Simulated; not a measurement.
CH₂F₂ on several surfaces: where does it stick?

Plane-wave DFT, PBE+D3(BJ), scalar-relativistic PAW potentials, cutoff 420 eV, no spin-orbit coupling; no spin polarisation. One CH₂F₂ on the relaxed slab of each surface, relaxed from 2 to 3 starts; the lowest end is kept. E_ads counts from the clean slab and the free molecule, negative is bound, no zero-point or thermal terms.

| surface | area per molecule (Å²) | slab thickness (Å) |
| --- | --- | --- |
| Os (P6_3/mmc)(001), top plane Os | 26 | 6.5 |
| TiO₂ (I4_1/amd)(101), top plane O | 39 | 5.9 |
| SnO₂ (P4_2/mnm)(110), top plane O | 44 | 6.0 |

Task: Order the surfaces by binding, and say what becomes of the molecule.

Result:
```csv
surface,E_ads (eV),ends as,lowest atom over the slab (Å)
"SnO₂ (P4_2/mnm)(110), top plane O",-0.64,one piece,1.10
"TiO₂ (I4_1/amd)(101), top plane O",-0.45,one piece,1.47
"Os (P6_3/mmc)(001), top plane Os",-0.29,one piece,2.69
```

Task: What does that mean for selective growth or etching at 500 K?

Result: Where it stays in one piece the residence time is τ = 10⁻¹³ s × exp(−E_ads/k_BT): SnO₂ (P4_2/mnm)(110), top plane O 10^-7 s, TiO₂ (I4_1/amd)(101), top plane O 10^-8 s, Os (P6_3/mmc)(001), top plane Os 10^-10 s. The spread of 0.35 eV between the strongest and the weakest surface is 8 k_BT, which favours SnO₂ (P4_2/mnm)(110), top plane O. Selectivity in a process also hangs on barriers, coverage, defects and the groups that really cover the surface; few starts were tried, so lower ends can exist.

Spin-orbit coupling, left out, matters for the members with heavy elements. Spin was left out for Os (P6_3/mmc)(001), top plane Os, where a magnetic state may lie lower. Slabs are thin, meshes coarse (errors of a tenth or two of an eV), and their faces ideal or simply closed, not reconstructed as in a reactor.

Cost: about 290 core-minutes for the runs cited, on Arm Neoverse V2, AMD EPYC 7R43 (Zen 3), Intel Xeon 6975P-C (Granite Rapids) (shared hosts).